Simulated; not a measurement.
## IrPt: equation of state with PBEsol

IrPt:

```xyz
2
Lattice="1.3924 0.8039 4.4997 -1.3924 0.8039 4.4997 0.0000 -1.6078 4.4997" Properties=species:S:1:pos:R:3 pbc="T T T"
Pt    0.0000    0.0000    6.7495
Ir    0.0000    0.0000    0.0000
```

The cell comes from a database or a generator and needn't be the stable form of this composition.

| Quantity | Value |
| --- | --- |
| Program | unnamed code |
| Task | equation of state |
| Functional | PBEsol |
| Potentials or basis | built-in PAW |
| Cutoff | 420 eV |
| Density cutoff | 1680 eV |
| k mesh | 11 × 11 × 11 |
| Occupations | fermi-dirac, width 0.05 eV |
| Spin | no spin polarisation |

| Property | Result |
| --- | --- |
| Equilibrium volume | 14.54 Å³/atom |
| Bulk modulus at fixed shape and positions | 335 GPa |
| Pressure derivative of the bulk modulus | 5.3 |

Energy against volume, from the lowest point:
```csv
volume (Å³/atom),energy (meV/atom)
14.204,8.25
14.506,0.00
14.809,5.08
15.111,21.86
15.413,48.92
15.715,84.99
16.017,128.94
```

All runs of the series together: 37 s on 2 threads of Intel(R) Xeon(R) Processor @ 2.50GHz (Skylake/Cascade Lake), with other jobs on the host.

Caveat: the cell was scaled at fixed shape and fractional positions, which overstates the stiffness of a crystal with free parameters, most of all of layers and chains. Spin-orbit coupling is left out, which matters for the levels of Ir, Pt.
